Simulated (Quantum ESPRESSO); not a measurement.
# MnRh (P4/mmm) in Quantum ESPRESSO: reference runs, part 2 of 2

Quantum ESPRESSO 7.5. Earlier steps stand in the parts before.

### Step 8. Single point, PBE, collinear spin, ferromagnetic start, 14.30 Å³/atom

Input file pw.in:

```
&CONTROL
  calculation = 'scf'
  prefix = 'pwscf'
  outdir = './tmp'
  pseudo_dir = './pseudo'
  tprnfor = .true.
  tstress = .true.
  disk_io = 'nowf'
/
&SYSTEM
  ibrav = 0
  nat = 2
  ntyp = 2
  ecutwfc = 65
  ecutrho = 780
  nbnd = 27
  occupations = 'smearing'
  smearing = 'fd'
  degauss = 0.00367493
  nspin = 2
  starting_magnetization(1) = 0.0353
  starting_magnetization(2) = 0.2667
/
&ELECTRONS
  conv_thr = 4d-10
  electron_maxstep = 120
  mixing_beta = 0.3
/
ATOMIC_SPECIES
Rh   102.9055 Rh_ONCV_PBE-1.0.oncvpsp.upf
Mn    54.9380 mn_pbe_v1.5.uspp.F.UPF
CELL_PARAMETERS angstrom
   2.8154987076    0.0000000000    0.0000000000
   0.0000000000    2.8154987076    0.0000000000
   0.0000000000    0.0000000000    3.6068474776
ATOMIC_POSITIONS crystal
Rh     0.5000000000    0.5000000000    0.5000000000
Mn     0.0000000000    0.0000000000    0.0000000000
K_POINTS automatic
10 10 8 0 0 0
```

Potentials or basis: SSSP 1.3 efficiency PBE.

Command:

```
OMP_NUM_THREADS=1 mpirun -n 2 pw.x -nk 2 -in pw.in > pw.out
```

pw.out:

```text
This program is part of the open-source Quantum ESPRESSO suite
     for quantum simulation of materials; please cite
[... 6 lines left out ...]
     using ibrav=0 with symmetry is DISCOURAGED, use correct ibrav instead

     K-points division:     npool     =       2
     Subspace diagonalization in iterative solution of the eigenvalue problem:
     a serial algorithm will be used

     G-vector sticks info
     --------------------
     sticks:   dense  smooth     PW     G-vecs:    dense   smooth      PW
     Sum        1757     593    185                70969    13707    2371

     Using Slab Decomposition

     bravais-lattice index     =            0
     lattice parameter (alat)  =       5.3205  a.u.
     unit-cell volume          =     192.9457 (a.u.)^3
     number of atoms/cell      =            2
     number of atomic types    =            2
     number of electrons       =        32.00
     number of Kohn-Sham states=           27
     kinetic-energy cutoff     =      65.0000  Ry
     charge density cutoff     =     780.0000  Ry
     scf convergence threshold =      4.0E-10
     mixing beta               =       0.3000
     number of iterations used =            8  plain     mixing
     Exchange-correlation=  SLA  PW   PBX  PBC
                           (   1   4   3   4   0   0   0)

     celldm(1)=   5.320521  celldm(2)=   0.000000  celldm(3)=   0.000000
     celldm(4)=   0.000000  celldm(5)=   0.000000  celldm(6)=   0.000000

     crystal axes: (cart. coord. in units of alat)
               a(1) = (   1.000000   0.000000   0.000000 )
               a(2) = (   0.000000   1.000000   0.000000 )
               a(3) = (   0.000000   0.000000   1.281069 )

     reciprocal axes: (cart. coord. in units 2 pi/alat)
               b(1) = (  1.000000  0.000000  0.000000 )
               b(2) = (  0.000000  1.000000  0.000000 )
               b(3) = (  0.000000  0.000000  0.780598 )

     PseudoPot. # 1 for Rh read from file:
     Rh_ONCV_PBE-1.0.oncvpsp.upf
     Pseudo is Norm-conserving, Zval = 17.0
     Generated using ONCVPSP code by D. R. Hamann
     Using radial grid of 1442 points,  6 beta functions with:
                l(1) =   0
                l(2) =   0
                l(3) =   1
                l(4) =   1
                l(5) =   2
                l(6) =   2

     PseudoPot. # 2 for Mn read from file:
     mn_pbe_v1.5.uspp.F.UPF
     Pseudo is Ultrasoft + core correction, Zval = 15.0
     Generated by new atomic code, or converted to UPF format
     Using radial grid of  859 points,  6 beta functions with:
                l(1) =   0
                l(2) =   0
                l(3) =   1
                l(4) =   1
                l(5) =   2
                l(6) =   2
     Q(r) pseudized with  8 coefficients,  rinner =    0.950   0.950   0.950
                                                       0.950   0.950

     atomic species   valence    mass     pseudopotential
     Rh               17.00   102.90550     Rh( 1.00)
     Mn               15.00    54.93800     Mn( 1.00)

     Starting magnetic structure
     atomic species   magnetization
     Rh              0.035
     Mn              0.267

     16 Sym. Ops., with inversion, found

   Cartesian axes

     site n.     atom                  positions (alat units)
         1        Rh     tau(   1) = (   0.5000000   0.5000000   0.6405344  )
         2        Mn     tau(   2) = (   0.0000000   0.0000000   0.0000000  )

     number of k points=   105  Fermi-Dirac smearing, width (Ry)=  0.0037

     Number of k-points >= 100: set verbosity='high' to print them.

     Dense  grid:    70969 G-vectors     FFT dimensions: (  48,  48,  64)

     Smooth grid:    13707 G-vectors     FFT dimensions: (  27,  27,  36)

     Check: negative core charge=   -0.000014
     Generating pointlists ...
     new r_m :   0.3936 (alat units)  2.0940 (a.u.) for type    1
     new r_m :   0.3936 (alat units)  2.0940 (a.u.) for type    2

     Initial potential from superposition of free atoms

     starting charge      31.4995, renormalised to      32.0000
     Starting wfcs are   23 randomized atomic wfcs +    4 random wfcs

     Self-consistent Calculation

     iteration #  1     ecut=    65.00 Ry     beta= 0.30
     Davidson diagonalization with overlap
     ethr =  1.00E-02,  avg # of iterations =  4.7

     total energy              =    -427.69330822 Ry
     estimated scf accuracy    <       1.35025426 Ry

     total magnetization       =     3.30 Bohr mag/cell
     absolute magnetization    =     3.32 Bohr mag/cell

     iteration #  2     ecut=    65.00 Ry     beta= 0.30
     Davidson diagonalization with overlap
     ethr =  4.22E-03,  avg # of iterations =  2.0

     total energy              =    -427.30767703 Ry
     estimated scf accuracy    <      11.61545512 Ry

     total magnetization       =     1.32 Bohr mag/cell
     absolute magnetization    =     1.37 Bohr mag/cell
[... 135 lines left out ...]
     total energy              =    -428.14806070 Ry
     estimated scf accuracy    <          9.3E-10 Ry

     total magnetization       =     3.64 Bohr mag/cell
     absolute magnetization    =     3.78 Bohr mag/cell

     iteration # 15     ecut=    65.00 Ry     beta= 0.30
     Davidson diagonalization with overlap
     ethr =  2.90E-12,  avg # of iterations =  1.6

     negative rho (up, down):  0.000E+00 3.699E-05

     Magnetic moment per site  (integrated on atomic sphere of radius R)
     atom   1 (R=0.394)  charge= 15.1944  magn=  0.1241
     atom   2 (R=0.394)  charge= 13.5546  magn=  3.4426

     End of self-consistent calculation

     Number of k-points >= 100: set verbosity='high' to print the bands.

     the Fermi energy is    18.4488 ev

!    total energy              =    -428.14806070 Ry
     estimated scf accuracy    <          6.4E-11 Ry
     smearing contrib. (-TS)   =      -0.00178244 Ry
     internal energy E=F+TS    =    -428.14627826 Ry

     The total energy is F=E-TS. E is the sum of the following terms:
     one-electron contribution =    -148.31028414 Ry
     hartree contribution      =      91.81896499 Ry
     xc contribution           =     -48.58182313 Ry
     ewald contribution        =    -323.07313598 Ry

     total magnetization       =     3.64 Bohr mag/cell
     absolute magnetization    =     3.78 Bohr mag/cell

     convergence has been achieved in  15 iterations

     negative rho (up, down):  0.000E+00 3.699E-05

     Forces acting on atoms (cartesian axes, Ry/au):

     atom    1 type  1   force =     0.00000000    0.00000000    0.00000000
     atom    2 type  2   force =     0.00000000    0.00000000    0.00000000

     Total force =     0.000000     Total SCF correction =     0.000000

     Computing stress (Cartesian axis) and pressure

     negative rho (up, down):  0.000E+00 3.699E-05
          total   stress  (Ry/bohr**3)                   (kbar)     P=      -46.68
  -0.00010884   0.00000000   0.00000000          -16.01        0.00        0.00
   0.00000000  -0.00010884   0.00000000            0.00      -16.01        0.00
   0.00000000   0.00000000  -0.00073428            0.00        0.00     -108.02

=------------------------------------------------------------------------------=
   JOB DONE.
=------------------------------------------------------------------------------=
```

Wall time 1.7 min (2 MPI ranks of Arm Neoverse V1, shared host); peak memory 0.52 GiB.

What came out:

* Free energy: -5825.2511 eV
* Pressure: -4.7 GPa
* Band gap on the k mesh: none (metal or under the smearing width)
* Net moment: 3.64 μB per cell
* Absolute moment: 3.78 μB per cell
* Site moments: Rh +0.12; Mn +3.44 μB
* Valence electrons inside the program's atomic spheres: Rh 15.19; Mn 13.55

### Step 9. Single point, PBE, collinear spin, ferromagnetic start, 14.57 Å³/atom

pw.in: that of step 8 with these lines changed.

```diff
@@ -32,5 +32,5 @@
 CELL_PARAMETERS angstrom
-   2.8154987076    0.0000000000    0.0000000000
-   0.0000000000    2.8154987076    0.0000000000
-   0.0000000000    0.0000000000    3.6068474776
+   2.8334323039    0.0000000000    0.0000000000
+   0.0000000000    2.8334323039    0.0000000000
+   0.0000000000    0.0000000000    3.6298216478
 ATOMIC_POSITIONS crystal
```

Potentials or basis: SSSP 1.3 efficiency PBE.

Command:

```
OMP_NUM_THREADS=1 mpirun -n 2 pw.x -nk 2 -in pw.in > pw.out
```

It took 1.7 min on 2 MPI ranks of Arm Neoverse V1, shared host; peak memory 0.52 GiB.

Results (log left out):

| Item | Value |
| --- | --- |
| Free energy | -5825.2322 eV |
| Pressure | -6.9 GPa |
| Band gap on the k mesh | none (metal or under the smearing width) |
| Net moment | 3.74 μB per cell |
| Absolute moment | 3.87 μB per cell |
| Site moments | Rh +0.14; Mn +3.52 μB |
| Valence electrons inside the program's atomic spheres | Rh 15.23; Mn 13.56 |

### Step 10. Equation of state, PBE, collinear spin, ferromagnetic start

Potentials or basis: SSSP 1.3 efficiency PBE.

This step only gathers the single runs of the series.

What came out:

* Equilibrium volume: 13.83 Å³/atom
* Bulk modulus at fixed shape and positions: 147 GPa
* Pressure derivative of the bulk modulus: 5.9 (rough: it moves with the points fitted)

Energy against volume, from the lowest point:
| volume (Å³/atom) | energy (meV/atom) |
| --- | --- |
| 12.921 | 31.67 |
| 13.196 | 14.60 |
| 13.471 | 4.27 |
| 13.746 | 0.00 |
| 14.021 | 1.04 |
| 14.296 | 6.54 |
| 14.571 | 16.02 |

Caveat: the cell was scaled at fixed shape and fractional positions, which overstates the stiffness of a crystal with free parameters, most of all of layers and chains.
